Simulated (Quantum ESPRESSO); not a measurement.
# Si under changes of volume

One of the cells (20.126 Å³/atom); the others are scaled copies at fixed shape and fractional positions:

```
CELL_PARAMETERS angstrom
3.83132 0.00000 0.00000
-1.91566 3.31802 0.00000
0.00000 0.00000 6.33262
ATOMIC_POSITIONS crystal
Si 0.66667 0.33333 0.93699
Si 0.33333 0.66667 0.43699
Si 0.66667 0.33333 0.56301
Si 0.33333 0.66667 0.06301
```

This isn't the form of Si at room conditions, which is diamond.

```yaml
Program: Quantum ESPRESSO 7.5
Functional: PBE
Potentials_or_basis: SSSP 1.3 efficiency PBE
Cutoff: 748 eV
Density_cutoff: 5987 eV
k_mesh: 8 × 8 × 4
Occupations: fermi-dirac, width 0.05 eV
Spin: no spin polarisation
```

```csv
volume (Å³/atom),energy over the lowest point (meV/atom),pressure (GPa),gap on the mesh (eV),largest force (eV/Å)
18.918,?,?,?,?
19.321,18.51,5.6,0.33,0.010
19.723,7.22,3.4,0.38,0.001
20.126,1.23,1.4,0.42,0.007
20.528,0.00,-0.4,0.46,0.015
20.931,3.08,-2.0,0.50,0.022
21.333,10.02,-3.5,0.54,0.028
```

Question: What does the run at 18.918 Å³/atom give?

Answer: Energy over the lowest point 35.67 meV/atom; pressure 8.1 GPa; gap on the mesh 0.28 eV; largest force 0.020 eV/Å.

Worked out: A Birch-Murnaghan fit of order 3 (a polynomial in V^(-2/3)) to the other rows has its minimum at 20.44 Å³/atom with B0 = V·E''(V) = 89 GPa and B' = 4.3 at fixed shape and positions, which overstates the stiffness. It gives 35.72 meV/atom at 18.918 Å³/atom, against the run's 35.67, and -dE/dV = 8.1 GPa, against 8.1. A straight line through the other rows of the gap, of slope 2.09 eV per unit of ln V, extrapolates to 0.29 eV, against the run's 0.28.

Energies are extrapolated to zero smearing.

A mesh can miss the band edges.

Cost: 7 timed runs behind this (PBE single point; inputs of 4 atoms) needed 29 to 32 s of wall time each (median 30 s), on one thread of Arm Neoverse V2. Launch command: `OMP_NUM_THREADS=1 pw.x -in pw.in > pw.out`. The hosts were shared, so the times are rough.
